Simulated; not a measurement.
# TlI: response to biaxial strain in the a-b plane

An exercise on one series of results from a longer session: the logs are not shown, and one member is left open.

Computed with an electronic-structure code (DFT LDA, scalar-relativistic, plane waves, PAW, unless a step's input says otherwise).

3 further runs of the same task are left out: 3 set aside as unsound or not needed.

**The starting structure**

Symmetry: Pm-3m, No. 221, cubic system. The conventional cell has a = 4.064 Å, b = 4.064 Å, c = 4.064 Å, α = 90.00°, β = 90.00°, γ = 90.00°. Around Tl (site symmetry m-3m) lie 8 I at 3.52 Å. I (site symmetry m-3m) is surrounded by 8 Tl at 3.52 Å.

As a file:

```cif
data_structure
_symmetry_space_group_name_H-M 'P 1'
_symmetry_Int_Tables_number 1
_cell_length_a 4.0638
_cell_length_b 4.0638
_cell_length_c 4.0638
_cell_angle_alpha 90.000
_cell_angle_beta 90.000
_cell_angle_gamma 90.000
_cell_volume 67.11
loop_
_atom_site_label
_atom_site_type_symbol
_atom_site_fract_x
_atom_site_fract_y
_atom_site_fract_z
_atom_site_occupancy
Tl1 Tl 0.00000 0.00000 0.00000 1
I1 I 0.50000 0.50000 0.50000 1
```

This cell was relaxed beforehand with the same method: volume 33.56 Å³/atom, gap on the mesh 1.11 eV.

The unstrained cell was computed beforehand with the same settings: E(σ→0) = -18503.5186 eV for 2 atoms, gap 1.09 eV over the zone.

Set-up of the first run:

File input.yaml:

```yaml
crystal:
  lattice:
    - [3.9825196555, 0.0, 0.0]
    - [0.0, 3.9825196555, 0.0]
    - [0.0, 0.0, 4.1125611136]
  atoms:
    - { symbol: Tl, position: [0.0, 0.0, 0.0] }
    - { symbol: I, position: [0.5, 0.5, 0.5] }
basis:
  ecutwfc: 420
kpoints:
  mp_grid: { grid: [8, 8, 8] }
hamiltonian:
  xc: lda
scf:
  occupations: { method: gaussian, width: 0.02 }
output:
  forces: true
  stress: true
  eigenvalues: true
relax:
  adjacent_minimum: "off"
  f_tol: 0.008
  max_steps: 40
  cell: { stress_tol: 0.015, fix: [a, b, gamma] }
```

The run is started by

```console
> dft run input.yaml --threads 1 --pin off --max-ram 2560MiB --backend cpu --events-out ev --progress --plain --runs-dir out
```

Steps of the session up to this table: Strain -2.0 %; Seeking the band edges at -2.0 %; Strain +2.0 %; The gap over the whole zone at +2.0 %; At -4.0 %; Band edges over the zone at -4.0 %; The cell strained by +4.0 %; The gap over the whole zone at +4.0 %; Strain -6.0 %; The gap over the whole zone at -6.0 %; At +6.0 %; Seeking the band edges at +6.0 %.

One table of the session follows, with a row left open; its other results are not shown here.

Lengths are those of the vectors of the cell that was run; stresses in GPa:

```
strain (%)  ΔE (meV/atom)  a (Å)  b (Å)  c (Å)
      -6.0           39.6  3.820  3.820  4.304
      -4.0           17.0  3.901  3.901  4.216
      -2.0              ?      ?      ?      ?
      +0.0            0.0  4.064  4.064  4.064
      +2.0            4.1  4.145  4.145  4.000
      +4.0           16.0  4.226  4.226  3.949
      +6.0           35.1  4.308  4.308  3.909
```

**Question.** Estimate the row for strain (%) = -2.0.

Worked estimate for «ΔE (meV/atom)». A straight line through the neighbours (-4.0, 17.0) and (0.0, 0.0) gives 17.0 + (0.0 − 17.0) × (-2.0 + 4.0) / (0.0 + 4.0) = 8.5; a parabola fitted to 4 rows on both sides gives 4.1.

As computed: ΔE (meV/atom): 4.1; a (Å): 3.983; b (Å): 3.983; c (Å): 4.135. In «ΔE (meV/atom)» the line misses by +4.4 and the parabola by 0.0.

ΔE is over the unstrained cell. Stress in GPa, positive in compression, on the Cartesian axes of the input.

Timing: 15 timed runs behind this (inputs of 2 atoms) took 3.2 to 28 s of wall time each (median 14 s), on one thread of AMD EPYC (Zen 3) or Arm Neoverse V1. Among them: LDA single point, 3.2 s; LDA cell relaxation (7 runs), 24 to 28 s each. Each time covers all that its run computed. The hosts were shared, and the program was a development build.
